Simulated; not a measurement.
# Sr2Li3TaN4: ⁸⁷Sr NMR of the central transition

Cell: a computed structure from the Materials Project (it need not be an observed phase).

```
Li Sr Ta N
1.0
     8.74305    0.00000    0.00000
     0.00000    9.03594    0.00000
     0.00000    0.00000    7.04133
Li Sr Ta N
12 8 4 16
Direct
  0.01897 0.36520 0.23756
  0.98103 0.63480 0.23756
  0.51897 0.13480 0.26244
  0.48103 0.86520 0.26244
  0.98103 0.63480 0.76244
  0.01897 0.36520 0.76244
  0.48103 0.86520 0.73756
  0.51897 0.13480 0.73756
  0.20588 0.42254 0.00000
  0.79412 0.57746 0.00000
  0.70588 0.07746 0.50000
  0.29412 0.92254 0.50000
  0.24229 0.75411 0.00000
  0.75771 0.24589 0.00000
  0.74229 0.74589 0.50000
  0.25771 0.25411 0.50000
  0.00000 0.00000 0.26020
  0.50000 0.50000 0.23980
  0.00000 0.00000 0.73980
  0.50000 0.50000 0.76020
  0.28568 0.13749 0.00000
  0.71432 0.86251 0.00000
  0.78568 0.36251 0.50000
  0.21432 0.63749 0.50000
  0.30208 0.01915 0.23402
  0.69792 0.98085 0.23402
  0.80208 0.48085 0.26598
  0.19792 0.51915 0.26598
  0.69792 0.98085 0.76598
  0.30208 0.01915 0.76598
  0.19792 0.51915 0.73402
  0.80208 0.48085 0.73402
  0.07409 0.22086 0.00000
  0.92590 0.77914 0.00000
  0.57410 0.27914 0.50000
  0.42590 0.72086 0.50000
  0.45260 0.28380 0.00000
  0.54740 0.71620 0.00000
  0.95260 0.21620 0.50000
  0.04740 0.78380 0.50000
```

Sites (sets of like atoms) are named by element and the number of their first atom in this list.

Method: Kohn–Sham DFT, r2SCAN, plane waves and PAW, scalar-relativistic, 500 eV cutoff, Γ-centred 3×3×4 k-points, Fermi–Dirac smearing 0.02 eV.

⁸⁷Sr has I = 9/2 and Q = 305.0 mb (Pyykkö 2018); at 23.5 T its Larmor frequency is ν₀ = 43.5 MHz. Only the quadrupole interaction is simulated: positions count from each site's isotropic chemical shift, and shift anisotropy, dipolar and J coupling are left out.

(1) Give C_Q, η, the quadrupolar product P_Q = |C_Q|(1 + η²/3)^½, the second-order isotropic shift and the breadth of the pattern (static powder) for each Sr site.

Results:

(1) 

| site | first shell | C_Q (MHz) | η | P_Q (MHz) | δ_QIS (ppm) | breadth (kHz) |
| --- | --- | --- | --- | --- | --- | --- |
| Sr13 | 6 N at 2.69–2.95 Å; also 2 Li at 2.96 Å | -37.0 | 0.86 | 41.3 | -1253 | 407 |
| Sr17 | 6 N at 2.62–2.79 Å | 41.0 | 0.65 | 43.8 | -1410 | 445 |

δ_QIS = −(ν_Q²/30ν₀²)[I(I+1) − 3/4](1 + η²/3) × 10⁶ ppm with ν_Q = 3|C_Q|/[2I(2I−1)]; it falls as 1/B₀² in ppm, and the breadth as 1/B₀ in kHz.

The largest force is 0.4 eV/Å, so the atoms aren't at the calculated equilibrium and relaxing them would move these values. Without spin–orbit coupling (the program notes it for Sr) the gradients can shift by some per cent, and by up to a factor of two, as the program warns.

The run took 8.1 min of wall time (8.1 min of CPU time) and 2.3 GiB at its peak, on 1 thread of Arm Neoverse N1 (aarch64; 8 cores open to the job, memory cap 2.5 GiB, no GPU), a shared host with a load of 0.3 a core.
